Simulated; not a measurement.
Crystal: MnIr.

```xyz
2
Lattice="1.3246 0.7648 4.2399 -1.3246 0.7648 4.2399 0.0000 -1.5295 4.2399" Properties=species:S:1:pos:R:3 pbc="T T T"
Ir    0.0000    0.0000    0.0000
Mn    0.0000    0.0000    6.3598
```

The cell comes from a database or a generator and needn't be the stable form of this composition.

Base run:

* Program: an electronic-structure code
* Functional: PBEsol
* Potentials or basis: built-in PAW
* Cutoff: 420 eV (not typed: the program's choice for these potentials)
* k mesh: 10 × 10 × 10
* Occupations: fermi-dirac, width 0.05 eV
* Spin: collinear spin, ferromagnetic start
* Starting moments: [0.4434782609, 2.9565217391] μB
* Fixed moment: 3.4 μB

Its results: pressure 14.3 GPa; site moments Ir +0.22; Mn +3.03 μB.

Task: After a change of settings the same cell gave: pressure -8.9 GPa; site moments Ir -0.05; Mn +1.13 μB. Which change was it?
A. fixed moment from 3.4 μB to 5.8 μB; moments at the start from [0.44, 2.96] to [0.76, 5.04]
B. fixed moment from 3.4 μB to 9.2 μB; moments at the start from [0.44, 2.96] to [1.2, 8.0]
C. fixed moment from 3.4 μB to 2.3 μB; moments at the start from [0.44, 2.96] to [0.3, 2.0]
D. fixed moment from 3.4 μB to 1.1 μB; moments at the start from [0.44, 2.96] to [0.14, 0.96]

Result: D.

Caveats: the total moment is fixed, so each spin has its own Fermi level; the PAW data sets come from PBE, with cores solved anew for the run's functional, which leaves a small shift of forces and pressure; the thresholds are loose for stress.

Cost: 6 timed runs behind this (PBEsol single point; inputs of 2 atoms) took 9.7 to 13 s of wall time each (median 12 s), on 2 threads of Intel Xeon at 2.5 GHz (Skylake/Cascade Lake). Launch command: `dft run input.yaml --threads 2 --pin off --max-ram 5632MiB --backend cpu --events-out ev --progress --plain --runs-dir out`. The hosts were shared, so the times are rough. The program was a development build.
